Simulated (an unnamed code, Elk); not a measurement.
# Do two all-electron codes agree on MgRh?

```
Mg Rh
1.0
     3.09920    0.00000    0.00000
     0.00000    3.09920    0.00000
     0.00000    0.00000    3.09920
Mg Rh
1 1
Direct
  0.00000 0.00000 0.00000
  0.50000 0.50000 0.50000
```

Atom numbers follow the list: Mg1, Rh2.

The cell is COD entry 1539836, as deposited and not checked against the literature; nothing was relaxed.

Spin polarisation is left out, and whether a magnetic state lies lower isn't shown here.

All numbers are computed: DFT, PBE, all-electron LAPW, scalar-relativistic (unnamed code); DFT, PBE, all-electron APW+lo, Dirac cores, scalar-relativistic bands (Elk 11.2.3 with local patches).

For LAPW: a Γ-centred 13×13×13 k mesh, Fermi–Dirac smearing of 0.05 eV, basis error target 0.25 meV/atom, no spin polarisation. Elk uses a Γ-centred 11×11×11 k mesh, Fermi–Dirac smearing of 0.0272 eV, R·Kmax = 8 on the mean sphere radius, lmax = 10; local orbitals for empty d or f shells were added to the species files.

Levels are in eV from the Fermi level of each run, named by the unnamed code's filling and matched by band index.

```
                                         quantity  unnamed    Elk  difference
third level below zero at M (0.500, 0.500, 0.000)  -2.504  -2.485      +0.019
  highest filled level at M (0.500, 0.500, 0.000)  -1.078  -1.050      +0.028
    lowest empty level at M (0.500, 0.500, 0.000)   0.696   0.713      +0.017
     third empty level at M (0.500, 0.500, 0.000)   0.712   0.731      +0.019
third level below zero at Γ (0.000, 0.000, 0.000)  -0.195  -0.165      +0.030
third level below zero at X (0.000, 0.500, 0.000)  -1.234  -1.207      +0.027
  highest filled level at X (0.000, 0.500, 0.000)  -0.055  -0.019      +0.036
    lowest empty level at X (0.000, 0.500, 0.000)   1.720   1.748      +0.028
```

How closely do the listed levels (all under 8 eV) agree, and where least?

On average within 25 meV; the largest difference is 36 meV, for the highest filled level at X (0.000, 0.500, 0.000). Mesh, smearing or basis can differ between the runs, so the differences give a measure of numerical error and don't rank the programs.

Wall-clock with 2 atoms in the input: unnamed code, 25 s on one thread (processor not recorded); time covers all that its run computed. Some hosts were shared with other jobs. The unnamed code was a development build.
